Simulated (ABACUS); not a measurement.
Runs of ABACUS 3.10.1 on HgF2. Symmetry: Fm-3m, No. 225, cubic system. The conventional cell has a = 5.540 Å, b = 5.540 Å, c = 5.540 Å, α = 90.00°, β = 90.00°, γ = 90.00°. Around Hg (site symmetry m-3m) lie 8 F at 2.40 Å. F (site symmetry -43m) is surrounded by 4 Hg at 2.40 Å. 

| task | level | potentials or basis | k mesh | symmetry key | threshold of the eigensolver | path | points for each segment of the path | gap on the mesh (eV) | pressure (GPa) | V0 of scaled cells (Å³/atom) | B0 (GPa) |
| --- | --- | --- | --- | --- | --- | --- | --- | --- | --- | --- | --- |
| single point | LDA | PseudoDojo NC SR 0.4.1 LDA standard, plane waves | 6 × 6 × 6 | 1 | - | - | - | (a) | -5.3 | - | - |
| equation of state | LDA | PseudoDojo NC SR 0.4.1 LDA standard, plane waves | 6 × 6 × 6 | 1 | - | - | - | - | - | (c) | 121 |
| single point | PBEsol | PseudoDojo NC SR 0.4.1 PBEsol standard, plane waves | 8 × 8 × 8 | 1 | - | - | - | 0.80 | (b) | - | - |
| equation of state | PBEsol | PseudoDojo NC SR 0.4.1 PBEsol standard, plane waves | 8 × 8 × 8 | 1 | - | - | - | - | - | 14.11 | 102 |

Alike in all rows: no spin polarisation; cell as given; cutoff (eV) 1143; smearing fermi-dirac 0.05 eV.

**Question.** Estimate the missing entries.

**Answer.** (a) 0.68; (b) -0.4; (c) 13.48.

Caveats: spin-orbit coupling is left out, which moves the levels of the heavy elements (some runs).

A k mesh can miss the band edges, and the runs leave out spin-orbit coupling on Hg.

Not every run made on this cell is shown here.

Wall-clock times with 3 atoms in the input: LDA band structure, 6.5 s; PBEsol single point, 7.8 s; LDA equation of state, 19 s; PBEsol equation of state, 54 s. They ran on 4 MPI ranks of Intel Xeon 6975P-C (Granite Rapids). Launch command: `OMP_NUM_THREADS=1 mpirun -np 4 abacus > log`. This isn't a like-for-like benchmark. The hosts were shared with other jobs, which can slow a run.
